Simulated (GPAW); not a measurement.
# TaTi (Cmmm) in GPAW: further runs

The runs below take TaTi through band structure, equation of state, with LDA.

Program: GPAW 26.7.0. These are calculated values, not measurements. Logs are shortened: lines on timing, memory, paths and dates and some standing lists are left out, and cuts for length are marked. The log counts tension as positive stress, the text compression.

## 1. Starting point

The structure is orthorhombic, space group Cmmm (No. 65). Conventional cell: a = 3.266 Å, b = 4.595 Å, c = 4.684 Å, α = 90.00°, β = 90.00°, γ = 90.00°. Ta (site symmetry mmm) is surrounded by 4 Ta at 2.82 Å and 4 Ti at 2.86 Å. Ti (site symmetry mmm) has 4 Ti at 2.82 Å and 4 Ta at 2.86 Å as nearest neighbours.

The cell comes from a database or a generator and needn't be the stable form of this composition.

## 2. Band structure, LDA

File run.py:

```python
from ase import Atoms
from ase.dft.bandgap import bandgap
from ase.io import write
from ase.units import GPa
from gpaw import GPAW, PW

atoms = Atoms(['Ta', 'Ti'],
              cell=[[1.632875675, -2.29749265, 0.0],
                    [1.632875675, 2.29749265, 0.0],
                    [0.0, 0.0, 4.68412869]],
              scaled_positions=[[0.0, 0.0, 0.0],
                                [0.5, 0.5, 0.5]],
              pbc=True)

calc = GPAW(mode=PW(600),
            xc='LDA',
            kpts={'size': (8, 8, 5), 'gamma': True},
            occupations={'name': 'fermi-dirac', 'width': 0.05},
            nbands=25,
            convergence={'density': 1e-05, 'energy': 1e-05},
            maxiter=150,
            txt='gpaw.txt')
atoms.calc = calc
energy = atoms.get_potential_energy()
forces = atoms.get_forces()
stress = atoms.get_stress()
calc.write('gs.gpw')
write('result.traj', atoms)
print(f'Energy: {energy:.6f} eV')
print('Forces (eV/A):')
print(forces.round(4))
print('Stress (GPa):', (stress / GPa).round(3))
print('Fermi level:', round(calc.get_fermi_level(), 4), 'eV')
print(f'Gap: {bandgap(calc)[0]:.4f} eV, direct: {bandgap(calc, direct=True)[0]:.4f} eV')

path = atoms.cell.bandpath('GXSRAZGYX1A1TY,ZT', npoints=60, eps=1e-4)
bs_calc = calc.fixed_density(kpts=path, symmetry='off', nbands=37,
                             convergence={'bands': 'CBM+6.0', 'eigenstates': 1e-6}, txt='bands.txt')
bs = bs_calc.band_structure()
bs.write('bs.json')
print(f'Gap on the path: {bandgap(bs_calc)[0]:.4f} eV')
```

Potentials or basis: the program's PAW data sets (release 1.2.1) made for this functional, pw.

On the command line:

```bash
$ OMP_NUM_THREADS=1 python run.py
```

gpaw.txt:

```text
__  _  _
 | _ |_)|_||  |
 |__||  | ||/\| - 26.7.0

Input parameters:
  mode=PW(ecut=600.0),
  convergence={'density': 1e-05, 'energy': 1e-05},
  kpts=MonkhorstPack(size=(8, 8, 5), gamma=True),
  maxiter=150,
  nbands=25,
  occupations=Occupations(name='fermi-dirac', width=0.05),
  xc=XC(name='LDA')

Diagonalizing LCAO Hamiltonian
Converting LCAO to pw mode

           Ti

       Ta

Atoms  # Å, Bohr magnetons
|   | symbol |        x |        y |        z |    initial magnetic moments |
|---|--------|----------|----------|----------|-----------------------------|
| 0 |     Ta | 0.000000 | 0.000000 | 0.000000 | ( 0.0000,  0.0000,  0.0000) |
| 1 |     Ti | 1.632876 | 0.000000 | 2.342064 | ( 0.0000,  0.0000,  0.0000) |

Unit cell  # Å
| periodic |        x |         y |        z |  lengths |     angles |
|----------|----------|-----------|----------|----------|------------|
|      yes | 1.632876 | -2.297493 | 0.000000 | 2.818644 |  90.000000 |
|      yes | 1.632876 |  2.297493 | 0.000000 | 2.818644 |  90.000000 |
|      yes | 0.000000 |  0.000000 | 4.684129 | 4.684129 | 109.195605 |

Number of symmetries: 8
Symmetry operations  # r_c * U_cc + t_c -> r_c
|   | kind |            matrix            |
|---|------|------------------------------|
| 0 |  E   |  1, 0, 0,  0, 1, 0,  0, 0, 1 |
| 1 |  σ   |  1, 0, 0,  0, 1, 0,  0, 0,-1 |
| 2 |  σ   |  0, 1, 0,  1, 0, 0,  0, 0, 1 |
| 3 |  C2  |  0, 1, 0,  1, 0, 0,  0, 0,-1 |
| 4 |  σ   |  0,-1, 0, -1, 0, 0,  0, 0, 1 |
| 5 |  C2  |  0,-1, 0, -1, 0, 0,  0, 0,-1 |
| 6 |  C2  | -1, 0, 0,  0,-1, 0,  0, 0, 1 |
| 7 |  i   | -1, 0, 0,  0,-1, 0,  0, 0,-1 |

BZ-sampling:
  Number of BZ points: 320
  Number of IBZ points: 63

  Monkhorst-Pack size: [8, 8, 5]
  Monkhorst-Pack shift: [0.0625, 0.0625, 0.0]

K-points  # in reciprocal-cell coordinates
|     |                                coordinates |     weight |
|-----|--------------------------------------------|------------|
|   0 | (  0.00000000,   0.00000000,   0.00000000) | 0.00312500 |
|   1 | (  0.00000000,   0.00000000,   0.20000000) | 0.00625000 |
|   2 | (  0.00000000,   0.00000000,   0.40000000) | 0.00625000 |
|   3 | (  0.12500000,  -0.12500000,   0.00000000) | 0.00625000 |
|   4 | (  0.12500000,  -0.12500000,   0.20000000) | 0.01250000 |
|   5 | (  0.12500000,  -0.12500000,   0.40000000) | 0.01250000 |
|   6 | (  0.12500000,   0.00000000,   0.00000000) | 0.01250000 |
|   7 | (  0.12500000,   0.00000000,   0.20000000) | 0.02500000 |
|   8 | (  0.12500000,   0.00000000,   0.40000000) | 0.02500000 |
|   9 | (  0.12500000,   0.12500000,   0.00000000) | 0.00625000 |
| ... |                                            |            |
|  62 | (  0.50000000,   0.50000000,   0.40000000) | 0.00625000 |

Plane wave coefficients: 1193
Cutoff: 600.0 eV

Spin-components: 1 (collinear spins)
Bands:           25
Projectors:      12
Spin-degeneracy: 2
Datatype:        complex128

Parallelization:
  kpt:    1
  domain: 1
  band:   1

Density:
  Valence electrons: 25.0
  Components: 1
  Grid points: [16 16 27]
  Charge: 0.0  # |e|

Potential:
  Grid points: [16 16 27]

species:
  Ta:
    name:    Tantalum
    Z:       73.0
    valence: 13
    core:    60
    charge:  0.0  # [|e|]
    compensation charges:
      type: gauss
      rc: 0.42  # [Å]
      lmax: 2
    cutoffs:
      filter: 2.36  # [Å]
      core: 3.45  # [Å]
    projectors
    | kind |    occ | energy [eV] | rcut [Å] |
    |------|--------|-------------|----------|
    |   5s |  2.000 |     -72.979 |    1.365 |
    |   6s |  2.000 |      -5.599 |    1.365 |
    |   5p |  6.000 |     -39.590 |    1.349 |
    |   6p |  0.000 |      -1.483 |    1.349 |
    |   5d |  3.000 |      -3.794 |    1.307 |
    |    d |        |      23.417 |    1.307 |

    Using partial waves for Ta as LCAO basis

  Ti:
    name:    Titanium
    Z:       22.0
    valence: 12
    core:    10
    charge:  0.0  # [|e|]
    compensation charges:
      type: gauss
      rc: 0.38  # [Å]
      lmax: 2
    cutoffs:
      filter: 2.23  # [Å]
      core: 1.02  # [Å]
    projectors
    | kind |    occ | energy [eV] | rcut [Å] |
    |------|--------|-------------|----------|
    |   3s |  2.000 |     -62.257 |    1.270 |
    |   4s |  2.000 |      -4.593 |    1.270 |
    |   3p |  6.000 |     -38.791 |    1.058 |
    |   4p |  0.000 |      -1.536 |    1.058 |
    |   3d |  2.000 |      -4.463 |    1.058 |
    |    d |        |      22.748 |    1.058 |

    Using partial waves for Ti as LCAO basis

Reference energy: -447096.268641  # eV

eigensolver:
  PPCG
  Converge bands: occupied
  niter=2

density mixing:
  MSR1-Mixer
  Pratt-step length: 0.05
  Maximum mixing coefficient: 0.75
  Old densities: 10
  SVD Regularization: 0.005
  Good broyden scale: 1.0
  Trust region scale: 1.0
  Backstep threshold: 4.0
  History deletion threshold: 6.0
  Fourier metric: weight=20.0, sigma=0.015

occupation numbers:
  Fermi-Dirac:
    width: 0.0500  # eV

poisson solver:
  ecut: 4800.0  # eV

xc functional:
  name: None

convergence criteria:
- Maximum integral of absolute [dens]ity change: 1e-05 electrons / valence electron
- Maximum [total energy] change in last 3 cyles: 1e-05 eV / valence electron
- Maximum integral of absolute [eigenst]ate change: 4e-08 eV^2 / valence electron
maximum number of iterations: 150

SCF iterations
|iter     | |      energy | eigst |  dens |
|---------|-|-------------|-------|-------|
|iter:   1| |  -18.594207 | -0.02 |       |
|iter:   2| |  -18.520938 | -2.58 | -1.30 |
|iter:   3| |  -18.497733 | -1.65 | -1.34 |
|iter:   4| |  -18.308766 | -2.35 | -1.33 |
|iter:   5| |  -18.242634 | -3.08 | -1.57 |
|iter:   6| |  -18.246934 | -3.65 | -2.10 |
|iter:   7| |  -18.246485 | -4.22 | -2.29 |
|iter:   8| |  -18.246738 | -5.04 | -2.97 |
|iter:   9| |  -18.246755 | -6.78 | -3.57 |
|iter:  10| |  -18.246755c| -8.04c| -4.37 |
|iter:  11| |  -18.246755c| -8.00c| -4.91 |
|iter:  12| |  -18.246755c| -8.96c| -5.73c|

Converged in 12 steps
Energy contributions relative to reference atoms: (reference = -447096.268641)

Energy contributions:
  Kinetic:           7.471400
  Coulomb:          -7.858622
  Zero:             -0.287802
  External:          0.000000
  Xc:              -17.554934
  Entropy:          -0.033595
  Spinorbit:         0.000000
  ----------------------------
  Free energy:     -18.263552
  Extrapolated:    -18.246755

dipole moment: (-11.765058, 0.000000, -16.874844)  # |e|*Ang

Fermi level: 9.846
Eigenvalues  # (at kpt = [0.000, 0.000, 0.000])
| band index |      eig [eV] | occ [0-2] |
|------------|---------------|-----------|
|          0 |       -57.070 |     2.000 |
|        ... |               |           |
|          3 |       -23.414 |     2.000 |
|          4 |       -23.175 |     2.000 |
|          5 |       -22.420 |     2.000 |
|          6 |       -22.326 |     2.000 |
|          7 |       -22.258 |     2.000 |
|          8 |         2.830 |     2.000 |
[... 8 lines left out ...]
|         17 |        13.763 |     0.000 |
|         18 |        14.469 |     0.000 |
|        ... |               |           |
|         24 |        26.502 |     0.000 |

No gap
No difference between direct/indirect transitions

Forces  # eV/Ang
|        x |       y |       z |
|----------|---------|---------|
|  0.00000 | 0.00000 | 0.00000 |  # Ta   0
| -0.00000 | 0.00000 | 0.00000 |  # Ti   1

Stress tensor  # eV/Ang^3
|        x |        y |        z |
|----------|----------|----------|
| 0.059670 | 0.000000 | 0.000000 |
| 0.000000 | 0.056934 | 0.000000 |
| 0.000000 | 0.000000 | 0.065974 |

# Writing to gs.gpw (mode='')
```

Run time: 38 s. Hardware: 1 thread of Arm Neoverse V2, shared host; peak memory 0.26 GiB.

What came out:

- Free energy: -18.2636 eV
- Pressure: -9.8 GPa
- Band gap along the path: none (metal or under the smearing width)

Levels at the corners of the path, in eV from the Fermi level:
| point | band 8 | band 9 | band 10 | band 11 | band 12 | band 13 | band 14 | band 15 | band 16 | band 17 |
| --- | --- | --- | --- | --- | --- | --- | --- | --- | --- | --- |
| Γ | -32.10 | -7.02 | -3.43 | -1.10 | 0.75 | 0.81 | 0.97 | 1.29 | 2.72 | 2.83 |
| X | -32.28 | -2.59 | -2.34 | -2.15 | -1.13 | 0.40 | 2.88 | 3.06 | 3.20 | 3.65 |
| S | -32.16 | -3.16 | -1.64 | -1.62 | -0.71 | -0.57 | 0.07 | 2.51 | 3.11 | 3.78 |
| R | -32.14 | -3.66 | -3.38 | -1.22 | -0.65 | 1.26 | 1.69 | 2.74 | 2.95 | 3.90 |
| A | -32.28 | -1.82 | -1.67 | -1.11 | -0.83 | -0.73 | -0.72 | 3.20 | 3.23 | 3.95 |
| Z | -32.10 | -5.72 | -3.96 | -0.65 | -0.22 | 0.14 | 0.35 | 2.36 | 2.44 | 2.80 |
| Γ | -32.10 | -7.02 | -3.43 | -1.10 | 0.75 | 0.81 | 0.97 | 1.29 | 2.72 | 2.83 |
| Y | -32.22 | -3.78 | -3.00 | -2.66 | -0.88 | 1.56 | 2.95 | 3.56 | 4.10 | 4.92 |
| X1 | -32.28 | -2.59 | -2.34 | -2.15 | -1.13 | 0.40 | 2.88 | 3.06 | 3.20 | 3.65 |
| A1 | -32.28 | -1.82 | -1.67 | -1.11 | -0.83 | -0.73 | -0.72 | 3.20 | 3.23 | 3.95 |
| T | -32.30 | -3.11 | -2.01 | -1.57 | -0.91 | 1.14 | 1.16 | 1.70 | 1.95 | 4.11 |
| Y | -32.22 | -3.78 | -3.00 | -2.66 | -0.88 | 1.56 | 2.95 | 3.56 | 4.10 | 4.92 |
| Z | -32.10 | -5.72 | -3.96 | -0.65 | -0.22 | 0.14 | 0.35 | 2.36 | 2.44 | 2.80 |
| T | -32.30 | -3.11 | -2.01 | -1.57 | -0.91 | 1.14 | 1.16 | 1.70 | 1.95 | 4.11 |

Caveat: spin-orbit coupling is left out, which moves the levels of the heavy elements.

## 3. Equation of state, LDA

File run.py:

```python
from ase import Atoms
from ase.eos import EquationOfState
from ase.io import Trajectory
from ase.units import GPa
from gpaw import GPAW, PW

atoms = Atoms(['Ta', 'Ti'],
              cell=[[1.632875675, -2.29749265, 0.0],
                    [1.632875675, 2.29749265, 0.0],
                    [0.0, 0.0, 4.68412869]],
              scaled_positions=[[0.0, 0.0, 0.0],
                                [0.5, 0.5, 0.5]],
              pbc=True)

traj = Trajectory('eos.traj', 'w')
volumes, energies = [], []
for x in [0.94, 0.96, 0.98, 1.0, 1.02, 1.04, 1.06]:
    a = atoms.copy()
    a.set_cell(atoms.cell * x**(1 / 3), scale_atoms=True)
    calc = GPAW(mode=PW(600),
                xc='LDA',
                kpts={'size': (8, 8, 5), 'gamma': True},
                occupations={'name': 'fermi-dirac', 'width': 0.05},
                nbands=25,
                convergence={'density': 1e-05, 'energy': 1e-05},
                maxiter=150,
                txt=f'eos-{x:.2f}.txt')
    a.calc = calc
    energies.append(a.get_potential_energy(force_consistent=True))
    volumes.append(a.get_volume())
    p = -a.get_stress()[:3].mean() / GPa
    calc.write(f'eos-{x:.2f}.gpw')
    traj.write(a)
    print(f'{x:.2f} {volumes[-1]:10.4f} A^3 {energies[-1]:14.6f} eV {p:9.3f} GPa', flush=True)

v0, e0, B = EquationOfState(volumes, energies, eos='birchmurnaghan').fit()
print(f'V0 = {v0:.4f} A^3, E0 = {e0:.6f} eV, B0 = {B / GPa:.2f} GPa')
```

Potentials or basis: the program's PAW data sets (release 1.2.1) made for this functional, pw.

On the command line:

```bash
$ OMP_NUM_THREADS=1 python run.py
```

Wall time 3.4 min (1 thread of Arm Neoverse V2, shared host); peak memory 0.38 GiB.

It converged, with:

| Item | Value |
| --- | --- |
| Equilibrium volume | 16.51 Å³/atom (rough: see the caveat) |
| Bulk modulus at fixed shape and positions | 168 GPa (rough) |

Energy against volume, from the lowest point:
```tsv
volume (Å³/atom)	energy (meV/atom)
16.518	0.00
16.870	3.90
17.221	14.90
17.573	32.35
17.924	55.51
18.276	83.92
18.627	117.08
```

Caveat: the minimum lies near or beyond the end of the volumes run; the cell was scaled at fixed shape and fractional positions, which overstates the stiffness of a crystal with free parameters, most of all of layers and chains.
